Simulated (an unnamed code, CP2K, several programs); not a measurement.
Energy against volume for a 6-atom cell of RbBH₄ (F-43m) from a materials database, at fixed shape and fractional coordinates, computed by several methods (PBE and r2SCAN, where shown, with plane waves in the unnamed code); the cell shown is that of r2SCAN. With free coordinates or axes held, a curve is too stiff, and on another method's shape its minimum isn't the method's own volume. The symmetry is F-43m (No. 216, cubic); a = 6.933 Å in the conventional setting, 13.88 Å³ an atom. Around Rb lie 12 H at 2.93 Å and 6 B at 3.47 Å; around B lie 4 H at 1.22 Å and 6 Rb at 3.47 Å; around H lie 1 B at 1.22 Å and 3 Rb at 2.93 Å. Calculated for a static, non-magnetic cell. Energies count from each curve's lowest point; fits are third-order Birch-Murnaghan.

Space group F-43m (No. 216). a = 6.933 Å, b = 6.933 Å, c = 6.933 Å, α = 90.00°, β = 90.00°, γ = 90.00°

| atom | site | symmetry | x | y | z |
| --- | --- | --- | --- | --- | --- |
| Rb | 4a | -43m | 0.0000 | 0.0000 | 0.0000 |
| B | 4b | -43m | 0.5000 | 0.0000 | 0.0000 |
| H | 16e | .3m | 0.1020 | 0.3980 | 0.1020 |

light PBE (260 eV, its own mesh), on the shape of the cell shown:

| V (Å³/atom) | E (meV/atom) |
| --- | --- |
| 12.773 | 25.55 |
| 13.328 | 10.79 |
| 13.884 | 2.66 |
| 14.439 | 0.00 |
| 14.994 | 0.82 |
| 15.550 | 6.14 |

V₀ = 14.52 Å³ an atom and B₀ = 32 GPa.

PBE/SZV (CP2K), on the shape of the cell shown:

| V (Å³/atom) | E (meV/atom) |
| --- | --- |
| 12.218 | 17.85 |
| 13.051 | 0.47 |
| 13.884 | 0.00 |
| 14.717 | 12.51 |
| 15.550 | 35.00 |

V₀ = 13.48 Å³ an atom and B₀ = 46 GPa.

**Question.** PBE/DZVP (CP2K), on the shape of the cell shown, gives
```
V (Å³/atom)  E (meV/atom)
     12.218         34.07
     13.051          9.56
     13.884          0.00
     14.717          1.94
     15.550         12.80
```
What equilibrium volume and bulk modulus follow?

**Answer.** V₀ = 14.13 Å³ an atom and B₀ = 35 GPa.

r2SCAN, on the shape of its own relaxed cell:

| V (Å³/atom) | E (meV/atom) |
| --- | --- |
| 13.051 | 6.21 |
| 13.467 | 1.51 |
| 13.884 | 0.00 |
| 14.300 | 1.28 |
| 14.717 | 5.01 |

V₀ = 13.89 Å³ an atom and B₀ = 36 GPa.

**Question.** PBE, on the shape of its own relaxed cell, gives
```tsv
V (Å³/atom)	E (meV/atom)
13.633	5.82
14.068	1.40
14.503	0.00
14.938	1.25
15.373	4.81
```
What equilibrium volume and bulk modulus follow?

**Answer.** V₀ = 14.51 Å³ an atom and B₀ = 32 GPa.

Wall-clock times with 6 atoms in the input, where recorded: PBE single point in the unnamed code (11 runs), 0.56 to 2.1 s each; r2SCAN single point in the unnamed code (5 runs), 4.8 to 5.3 s each. They ran on 2 threads of Arm Neoverse N1. The hosts were shared, so the times are rough. The unnamed code was a development build.
